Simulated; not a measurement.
**MgTe: energy and pressure over a range of volumes**

An exercise on one series of results from a longer session: the logs are not shown, and one member is left open.

Method: DFT PBE, scalar-relativistic.

## The system as given

It takes space group P6_3mc (No. 186, hexagonal). The conventional cell has a = 4.540 Å, b = 4.540 Å, c = 7.395 Å, α = 90.00°, β = 90.00°, γ = 120.00°. Mg (site symmetry 3m) is surrounded by 4 Te at 2.74 to 2.79 Å. Te (site symmetry 3m) has 4 Mg at 2.74 to 2.79 Å as nearest neighbours.

Structure file:

```
Mg Te
1.0
     4.54000    0.00000    0.00000
    -2.27000    3.93176    0.00000
     0.00000    0.00000    7.39500
Mg Te
2 2
Direct
  0.33333 0.66667 0.00000
  0.66667 0.33333 0.50000
  0.33333 0.66667 0.37000
  0.66667 0.33333 0.87000
```

Atoms are numbered in the order of the input: Mg1, Mg2, Te3, Te4.

Set-up of the first run:

Input file input.yaml:

```yaml
crystal:
  lattice:
    - [4.4786431205, 0.0, 0.0]
    - [-2.2393215602, 3.8786187168, 0.0]
    - [0.0, 0.0, 7.2950553159]
  atoms:
    - { symbol: Mg, position: [0.3333333333, 0.6666666667, 0.0] }
    - { symbol: Mg, position: [0.6666666667, 0.3333333333, 0.5] }
    - { symbol: Te, position: [0.3333333333, 0.6666666667, 0.37] }
    - { symbol: Te, position: [0.6666666667, 0.3333333333, 0.87] }
kpoints:
  mp_grid: { grid: [9, 9, 5] }
  band_path:
    path:
      - [0.0, 0.0, 0.0]
      - [0.5, 0.0, 0.0]
      - [0.3333333333, 0.3333333333, 0.0]
      - [0.0, 0.0, 0.0]
      - [0.0, 0.0, 0.5]
      - [0.5, 0.0, 0.5]
      - [0.3333333333, 0.3333333333, 0.5]
      - [0.0, 0.0, 0.5]
      - [0.5, 0.0, 0.5]
    npoints: 5
scf:
  occupations: { method: fermi_dirac, width: 0.03 }
hamiltonian:
  xc: pbe
  pseudopotentials: { kind: all_electron, lapw: { basis_error: 0.0005 } }
output:
  forces: true
  stress: true
  eigenvalues: true
```

On the command line:

```sh
> dft run input.yaml --threads 1 --pin off --max-ram 6144MiB --backend cpu --events-out ev --progress --plain --runs-dir out
```

Among the steps run: Volume × 0.96, LAPW; Volume × 0.96, PAW; Volume × 0.96, crystal datasets; Volume × 0.99, LAPW; Volume × 0.99, PAW; Volume × 0.99, crystal datasets; Volume × 1.02, LAPW; Volume × 1.02, PAW; Volume × 1.02, crystal datasets; Volume × 1.06, LAPW; Volume × 1.06, PAW; Volume × 1.06, crystal datasets.

One of the session's tables, all rows but one given; the rest of the session is left out.

It belongs to the step «The equation of state». 

```
          method  volume (Å³/atom)  pressure (GPa)  gap on the k mesh (eV)  largest force (eV/Å)
            LAPW            31.681            3.46                    2.73                 0.242
            LAPW            32.671            2.08                    2.59                 0.223
            LAPW            33.661            0.89                    2.45                 0.207
            LAPW            34.981               ?                       ?                     ?
             PAW            31.681            3.46                    2.74                 0.242
             PAW            32.671            2.08                    2.59                 0.223
             PAW            33.661            0.89                    2.45                 0.207
             PAW            34.981           -0.45                    2.28                 0.187
crystal datasets            31.681            3.46                    2.73                 0.241
crystal datasets            32.671            2.08                    2.59                 0.223
crystal datasets            33.661            0.89                    2.45                 0.207
crystal datasets            34.981           -0.45                    2.28                 0.187
```

Q: Estimate the row for LAPW, 34.981 from the others.

As computed: pressure (GPa): -0.44; gap on the k mesh (eV): 2.28; largest force (eV/Å): 0.187. In the column «pressure (GPa)» it lies between crystal datasets, 34.981 (-0.45) and LAPW, 33.661 (0.89).

Limits of these values: Shape and positions are held, so a fully relaxed modulus can be lower. Warnings in the runs' records: gradients without spin orbit, crystal datasets made.

Run times: 12 timed runs behind this (inputs of 4 atoms) took 15 to 88 s of wall time each (median 39 s), on one thread of Arm Neoverse V1. The hosts were shared with other jobs. The program was a development build.
